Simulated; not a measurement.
WN₂: a vibration from a frozen displacement

All numbers below come from an electronic-structure code, DFT PBEsol, scalar-relativistic, plane waves, PAW. Cutoff 420 eV, Γ-centred 12×12×4 k-points, Gaussian smearing of 0.05 eV. Spin–orbit coupling is left out, which matters for the heavy elements here. No spin polarisation. Energies are free energies at this smearing, counted from the undisturbed cell; pressure is positive in compression.

Zero of the scan (relaxed at this level; it needn't be the usual structure):

```yaml
crystal:
  lattice:
    - [2.90152, 0.00000, 0.00000]
    - [-1.45076, 2.51279, 0.00000]
    - [0.00000, 0.00000, 7.73960]
  atoms:
    - { symbol: W, position: [0.33333, 0.66667, 0.75000] }
    - { symbol: W, position: [0.66667, 0.33333, 0.25000] }
    - { symbol: N, position: [0.00000, 0.00000, 0.90987] }
    - { symbol: N, position: [0.00000, 0.00000, 0.09013] }
    - { symbol: N, position: [0.00000, 0.00000, 0.40987] }
    - { symbol: N, position: [0.00000, 0.00000, 0.59013] }
```

Atom 3 (N) is moved by x along the Cartesian unit vector (0.707, 0.707, 0.000); the cell and all other atoms stay fixed. The cell's volume is 56.43 Å³; the moved atoms weigh 14.007 u together and the others 409.701 u.

| x (Å) | ΔE (meV/cell) | total force on the moved atoms along the move (eV/Å) | pressure (GPa) |
| --- | --- | --- | --- |
| -0.3000 | 855.93 | 5.9428 | 3.8174 |
| -0.2000 | 369.03 | 3.8110 | 1.5891 |
| -0.1000 | 89.14 | 1.8148 | 0.3713 |
| 0.0000 | 0.00 | 0.0000 | -0.0029 |
| 0.1000 | 82.65 | -1.6205 | 0.3333 |
| 0.2000 | 317.46 | -3.0415 | 1.2826 |
| 0.3000 | 683.51 | -4.2375 | 2.7723 |

Q: What frequency belongs to this motion?

A: The force constant is k = −dF/dx = 17.176 eV/Å², from the parabola through x = -0.1000, 0 and 0.1000. In every cell the moved atoms swing against the rest, so the mass is μ = m₁m₂/(m₁ + m₂) = 13.544 u, and ν̃ = 521.5 cm⁻¹ × √(|k|/μ) = 587 cm⁻¹. The pattern needn't be a normal mode: ν̃² is then a weighted mean of the squared nonzero frequencies at the zone centre of this cell, taken without macroscopic field, so it lies between the lowest and the highest of them.

Q: How far does the harmonic law reach?

A: At x = -0.300 Å, kx²/2 = 772.93 meV against the computed 855.93 meV (+10.7 %): the well stiffens in this direction at large amplitude.

Cost: 7 runs of about 3.2 core-minutes in all, on Intel Xeon Platinum 8375C (Ice Lake) (shared hosts).

The departure from harmonicity is mainly odd in x: the well is steeper than the parabola on the negative side but softer on the positive one, and the two deviations nearly cancel. The geometry explains this. Each nitrogen sits above a triangle of tungsten atoms and is bonded along c to a second nitrogen. Negative x drives it almost head-on into one W–N bond, where repulsion rises steeply, whereas positive x steers it towards the gap between the other two tungsten atoms. The threefold site permits such a cubic term while keeping the harmonic in-plane stiffness isotropic.

The large force constant thus reflects mainly the stiff, covalent W–N framework, since the motion is transverse to the N–N bond and stretches it only at second order. The pressure rises for both signs of x, which suggests that this motion would harden under compression. The 587 cm⁻¹ says nothing about the N–N stretch, which lies along c and by symmetry doesn't mix with in-plane motion at the zone centre.
